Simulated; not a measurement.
# Rb (I4/mmm): a series of runs

Aim: see how the results for Rb move with the level of theory and the settings. Levels: LDA, BLYP, SVWN5. Tasks: ladder of functionals, elastic constants, band structure, density of states.

All numbers are computed with an electronic-structure code; they aren't measurements. Logs are shortened: lines on timing, memory, paths and dates and some standing lists are left out, and cuts for length are marked.

## 1. The structure

Symmetry: I4/mmm, No. 139, tetragonal system. Conventional cell: a = 5.909 Å, b = 5.909 Å, c = 5.462 Å, α = 90.00°, β = 90.00°, γ = 90.00°.

This isn't the form of Rb at room conditions, which is bcc.

## 2. Ladder of functionals, LDA, spin-orbit coupling, no magnetisation (cell strained at random at fixed volume)

input.yaml

```yaml
crystal:
  lattice:
    - [-2.977953, 2.952802, 2.746577]
    - [2.996194, -2.89814, 2.707172]
    - [2.979386, 2.899573, -2.687437]
  atoms:
    - { symbol: Rb, position: [0.0, 0.0, 0.0] }
hamiltonian:
  xc: lda
  pseudopotentials: { kind: paw_fr }
magnetization:
  noncollinear: true
  spin_orbit: true
kpoints:
  mp_grid: { grid: [5, 5, 5] }
scf:
  occupations: { method: fermi_dirac, width: 0.05 }
output:
  forces: true
  stress: true
  eigenvalues: true
  xc_energy_on_converged_density: [pbe, pbesol, rpbe, revpbe, blyp]
```

Potentials or basis: built-in PAW.

Launch:

```console
$ dft run input.yaml --threads 1 --pin off --max-ram 2560MiB --backend cpu --events-out ev --progress --plain --runs-dir out
```

Standard output:

```text
Warning: RAYON_NUM_THREADS=1 ignored (pool sized by the plan → 1); use --threads N
Engine: dft, x86_64-unknown-linux-gnu
Pseudopotentials: kind: paw_fr
Pseudopotential: Rb, paw_fr, valence charge 9, recommended cutoff 420 eV (normal), Rb.paw#standard-fr
Functional definition: SPW92
  exchange = slater_x
  correlation = pw_c
non-collinear run that drives no moment, with spin-orbit: no starting moment large enough to seed its density (crystal.atoms[].spin), no starting occupations that ask for one, no magnetisation constraint and no magnetic field, so the semilocal B_xc is pinned to zero
Crystal: 1 atoms, lattice volume = 95.352 Å³
Basis set: ecut = 420 eV, 1869 PW (Γ)
Bands: 18, of which v1, the nominal top of the filled ones, is band 9 counted from 1 (8 counted from 0)
Symmetry: 2 space group operations + 2 with time reversal
Magnetic group: BNS 2.5 (UNI 5), of the structure as read, at distance tolerance 4.6e-5 Å
k-points: 63 of 125
Projection manifold: j_resolved (fully-relativistic pseudo-atomic orbitals)
Non-local potential: Rb, projectors of the file, l = 0: 3, l = 1: 4, l = 2: 4
PAW form: soft (Blöchl's): semilocal exchange-correlation on the pseudo side does not see the compensation charge
PAW frozen core: Rb, regenerated for the run's functional, and the local potential with it (the file was generated under x = pbe(κ = 0.804, μ = 0.2195149727645171), c = pbe(β = 0.06672455060314922))
PAW one-centre angular grid: Rb, 110 points (default); XC on 64 Gauss nodes
Initial density: superposition of atomic densities (chi_scale 0.1, normalization cell)
Initial wavefunctions: pseudopotential atomic-orbital guess
Functional: x = slater, c = lda
Listed functional: x = pbe(κ = 0.804, μ = 0.2195149727645171), c = pbe(β = 0.06672455060314922)
Listed functional: x = pbesol(κ = 0.804, μ = 0.12345679012345678), c = pbesol(β = 0.046)
Listed functional: x = rpbe, c = pbe(β = 0.06672455060314922)
Listed functional: x = revpbe(κ = 1.245, μ = 0.2195149727645171), c = pbe(β = 0.06672455060314922)
Listed functional: x = b88, c = lyp
SCF iter   1: F=—  HF=-3171.236220 eV  |F-HF|=—  |Δ(HF+E_count)|=         —  Δρ=2.81e-3  dr2=1.61e-2  dr2_m=0.00e0 (ungated)  ethr=3.10e-3  |M|=0.00e0 ∫|m|=0.00e0 μB  |m|>n=0.0e0 m-floor=0.0e0 τ_xc=0.0e0  β_m=0.30  ⟨swp⟩=7.9  Hψ=3610  notcnv=0
preconditioner: auto → Kerker (q_TF=auto, 1.841 Å⁻¹)  [metal: Δε(μ)=0.014 eV  Ē_g=3.480 eV  σ=0.050 eV  W_gap=0.07  n_scr=12 (ndim 8)  ℏωp=3.8 eV  f_vac=0.000  D(μ)=1.17/eV (n_scr^D=0)]
spin=Noncollinear: Kerker preconditioning applied to the charge; magnetization (m_x, m_y, m_z) channels mix plain (no charge-response kernel on spin).
SCF iter   2: F=—  HF=-3171.234702 eV  |F-HF|=—  |Δ(HF+E_count)|=   1.52e-3  Δρ=2.20e-3  dr2=1.06e-2  dr2_m=0.00e0 (ungated)  ethr=1.79e-4  |M|=0.00e0 ∫|m|=0.00e0 μB  |m|>n=0.0e0 m-floor=0.0e0 τ_xc=0.0e0  β_m=0.53  ⟨swp⟩=1.3  Hψ=864  notcnv=0  defer=26
SCF iter   3: F=—  HF=-3171.230745 eV  |F-HF|=—  |Δ(HF+E_count)|=   3.96e-3  Δρ=6.57e-4  dr2=1.25e-3  dr2_m=0.00e0 (ungated)  ethr=1.18e-4  |M|=0.00e0 ∫|m|=0.00e0 μB  |m|>n=0.0e0 m-floor=0.0e0 τ_xc=0.0e0  β_m=0.82  ⟨swp⟩=3.2  Hψ=829  notcnv=0  defer=26
SCF iter   4: F=—  HF=-3171.230607 eV  |F-HF|=—  |Δ(HF+E_count)|=   1.38e-4  Δρ=1.55e-4  dr2=1.72e-5  dr2_m=0.00e0 (ungated)  ethr=1.39e-5  |M|=0.00e0 ∫|m|=0.00e0 μB  |m|>n=0.0e0 m-floor=0.0e0 τ_xc=0.0e0  β_m=0.91  ⟨swp⟩=2.3  Hψ=704  notcnv=0  defer=26
SCF iter   5: F=—  HF=-3171.230609 eV  |F-HF|=—  |Δ(HF+E_count)|=   1.71e-6  Δρ=3.11e-5  dr2=1.79e-6  dr2_m=0.00e0 (ungated)  ethr=1.91e-7  |M|=0.00e0 ∫|m|=0.00e0 μB  |m|>n=0.0e0 m-floor=0.0e0 τ_xc=0.0e0  β_m=0.96  ⟨swp⟩=1.6  Hψ=522  notcnv=0  defer=26
SCF iter   6: F=—  HF=-3171.230611 eV  |F-HF|=—  |Δ(HF+E_count)|=   2.12e-6  Δρ=8.78e-6  dr2=1.56e-7  dr2_m=0.00e0 (ungated)  ethr=1.99e-8  |M|=0.00e0 ∫|m|=0.00e0 μB  |m|>n=0.0e0 m-floor=0.0e0 τ_xc=0.0e0  β_m=0.98  ⟨swp⟩=1.6  Hψ=518  notcnv=0  defer=26
SCF iter   7: F=-3171.230611 eV  HF=-3171.230611 eV  |F-HF|=8.86e-9  |Δ(HF+E_count)|=   1.72e-7  Δρ=2.29e-6  dr2=1.36e-8  dr2_m=0.00e0 (ungated)  ethr=1.11e-9  |M|=0.00e0 ∫|m|=0.00e0 μB  |m|>n=0.0e0 m-floor=0.0e0 τ_xc=0.0e0  ⟨swp⟩=10.3  Hψ=3077  notcnv=0
SCF 1 converged in 7 iterations: F = -3171.230611 eV  dr2 = 1.36e-8
SCF converged after 7 iterations
Magnetization: |M| = 0.0000 μB,  M = (+0.0000, +0.0000, +0.0000) μB
Absolute magnetization: 0.0000 μB (∫|m|)
  site 0: m = (+0.0000, +0.0000, +0.0000) μB, |m| = 0.0000 μB  (R = 2.04 Å)
Free energy (F): -3171.230611 eV
Harris-Foulkes:  -3171.230611 eV  (|F-HF|=8.86e-9)
Internal energy: -3171.221949 eV  (E = F + TS)
E sigma→0 (E₀):  -3171.226280 eV
Entropy (-TS):   -0.008662 eV (-8.662 meV/atom)
Fermi energy:    1.538120 eV
--- Per-component energies (eV) ---
  E_band       = -122.549768
  E_kinetic    = 190.717612
  E_local      = -723.050139  (includes V_loc(G=0)·N_el)
  E_nonlocal   = 177.924385
  E_hartree    = 202.894948
  E_xc         = -127.205372
  E_vxc        = -133.962042  (∫ρ·V_xc dr)
  E_paw        = -2524.133205  (= ΣΔE_a)
  E_vpaw       = -39.969820  (= ΣTr[D̂ρ^β])
  E_aug_tail   = -0.000002  (compensation charges beyond the density's cutoff)
  E_ewald      = -368.642136
  E_core_change = 0.271959  (= ΣΔE_core)
  E_smearing   = -0.008662  (= −TS)
  E_closure    = -0.000000  (closes the sum)
  Σ components = -3171.230611   (vs F -3171.230611, Δ=0.00e0)
--- Forces (eV/Å), atoms counted from 1 ---
  atom   1  Rb     0.00000000     0.00000000     0.00000000
  max |Σ_I F_I| component: 0.00e0 eV/Å
--- Stress (GPa, compression-positive) ---
       -0.420817      -0.000390      -0.013277
       -0.000390      -0.542131      -0.040342
       -0.013277      -0.040342      -0.570838
  P = ⅓ Tr σ = -0.5113 GPa (-5.113 kbar)
--- E_xc of listed functionals on the converged density (eV per cell; not total energies) ---
  on the closing iteration's output density plus the core of the run's pseudopotentials (for a meta-GGA, its output tau too, plus the cores' where a run under it adds that), as the run's own E_xc is; on PAW an entry holds the one-centre parts besides; self-consistent for lda alone
  E_xc = -2744.122274  pbe
  E_xc = -2693.753187  pbesol
  E_xc = -2750.876352  rpbe
  E_xc = -2748.948166  revpbe
  E_xc = -2756.441239  blyp
--- Band table (eV; the first three rows and the last of 63) ---
  k-point 0: bands = ["-27.3533", "-27.3533", "-12.0106", "-12.0106", "-11.1087", "-11.1087", "-11.1075", "-11.1075", "-0.3824", "-0.3824", "4.8289", "4.8289", "5.1997", "5.1997", "5.2761", "5.2761", "5.7380", "5.7380"]
  k-point 1: bands = ["-27.3522", "-27.3522", "-12.0213", "-12.0213", "-11.1309", "-11.1309", "-11.1115", "-11.1115", "0.0397", "0.0397", "4.1653", "4.1653", "4.8538", "4.8538", "5.5101", "5.5101", "5.6516", "5.6516"]
  k-point 2: bands = ["-27.3504", "-27.3504", "-12.0390", "-12.0390", "-11.1664", "-11.1664", "-11.1169", "-11.1169", "1.1509", "1.1509", "2.7543", "2.7543", "4.4242", "4.4242", "5.5105", "5.5105", "6.2451", "6.2451"]
  k-point 62: bands = ["-27.3507", "-27.3507", "-12.0362", "-12.0362", "-11.1553", "-11.1553", "-11.1234", "-11.1234", "0.8452", "0.8452", "3.5379", "3.5379", "4.0119", "4.0119", "5.6068", "5.6068", "5.7734", "5.7734"]
```

Wall time 13 s (1 thread of Intel Xeon Platinum 8175M at 2.50GHz (Skylake/Cascade Lake), shared host); peak memory 0.52 GiB.

What came out:

```yaml
Free_energy: -3171.2306 eV
Pressure: -0.5 GPa
Band_gap_on_the_k_mesh: none (metal or under the smearing width)
```

Caveat: the PAW data sets come from PBE, with cores solved anew for the run's functional, which leaves a small shift of forces and pressure.

## 3. Ladder of functionals, LDA, spin-orbit coupling, no magnetisation (cell strained at random at fixed volume)

input.yaml, as its differences from that of step 2:

```diff
@@ -6,3 +6,3 @@
   atoms:
-    - { symbol: Rb, position: [0.0, 0.0, 0.0] }
+    - { symbol: Rb, position_ang: [0.0, 0.0, 0.0] }
 hamiltonian:
@@ -22 +22,5 @@
   xc_energy_on_converged_density: [pbe, pbesol, rpbe, revpbe, blyp]
+  write_density: true
+  write_potential: true
+  elf: true
+  volumetric_format: npy
```

Potentials or basis: built-in PAW.

Launch:

```console
$ dft run input.yaml --threads 1 --pin off --max-ram 2560MiB --backend cpu --events-out ev --progress --plain --runs-dir out
```

Standard output:

```text
Warning: RAYON_NUM_THREADS=1 ignored (pool sized by the plan → 1); use --threads N
[... 6 set-up lines as earlier in the session ...]
non-collinear run that drives no moment, with spin-orbit: no starting moment large enough to seed its density (crystal.atoms[].spin), no starting occupations that ask for one, no magnetisation constraint and no magnetic field, so the semilocal B_xc is pinned to zero
Crystal: 1 atoms, lattice volume = 95.352 Å³
Basis set: ecut = 420 eV, 1869 PW (Γ)
[... 54 lines left out ...]
--- Forces (eV/Å), atoms counted from 1 ---
  atom   1  Rb     0.00000000     0.00000000     0.00000000
  max |Σ_I F_I| component: 0.00e0 eV/Å
--- Stress (GPa, compression-positive) ---
       -0.420816      -0.000390      -0.013278
       -0.000390      -0.542129      -0.040343
       -0.013278      -0.040343      -0.570837
  P = ⅓ Tr σ = -0.5113 GPa (-5.113 kbar)
--- E_xc of listed functionals on the converged density (eV per cell; not total energies) ---
  on the closing iteration's output density plus the core of the run's pseudopotentials (for a meta-GGA, its output tau too, plus the cores' where a run under it adds that), as the run's own E_xc is; on PAW an entry holds the one-centre parts besides; self-consistent for lda alone
  E_xc = -2744.122275  pbe
  E_xc = -2693.753188  pbesol
  E_xc = -2750.876352  rpbe
  E_xc = -2748.948166  revpbe
  E_xc = -2756.441239  blyp
--- Band table (eV; the first three rows and the last of 63) ---
  k-point 0: bands = ["-27.3533", "-27.3533", "-12.0106", "-12.0106", "-11.1087", "-11.1087", "-11.1075", "-11.1075", "-0.3824", "-0.3824", "4.8289", "4.8289", "5.1997", "5.1997", "5.2761", "5.2761", "5.7380", "5.7380"]
  k-point 1: bands = ["-27.3522", "-27.3522", "-12.0213", "-12.0213", "-11.1309", "-11.1309", "-11.1115", "-11.1115", "0.0397", "0.0397", "4.1653", "4.1653", "4.8538", "4.8538", "5.5101", "5.5101", "5.6516", "5.6516"]
  k-point 2: bands = ["-27.3504", "-27.3504", "-12.0390", "-12.0390", "-11.1664", "-11.1664", "-11.1169", "-11.1169", "1.1509", "1.1509", "2.7543", "2.7543", "4.4242", "4.4242", "5.5105", "5.5105", "6.2451", "6.2451"]
  k-point 62: bands = ["-27.3507", "-27.3507", "-12.0362", "-12.0362", "-11.1553", "-11.1553", "-11.1234", "-11.1234", "0.8452", "0.8452", "3.5379", "3.5379", "4.0119", "4.0119", "5.6068", "5.6068", "5.7734", "5.7734"]
```

It took 23 s on 1 thread of Intel Xeon Platinum 8175M at 2.50GHz (Skylake/Cascade Lake), shared host; peak memory 0.52 GiB.

Results:

| Quantity | Value |
| --- | --- |
| Free energy | -3171.2306 eV |
| Pressure | -0.5 GPa |
| Band gap on the k mesh | none (metal or under the smearing width) |

Levels at points of the mesh, in eV from the Fermi level:
```
           k point  band 5  band 6  band 7  band 8  band 9  band 10  band 11  band 12
(0.00, 0.00, 0.00)  -12.65  -12.65  -12.65  -12.65   -1.92    -1.92     3.29     3.29
```

Caveat: the PAW data sets come from PBE, with cores solved anew for the run's functional, which leaves a small shift of forces and pressure.

(Part 1 of 2 ends here.)
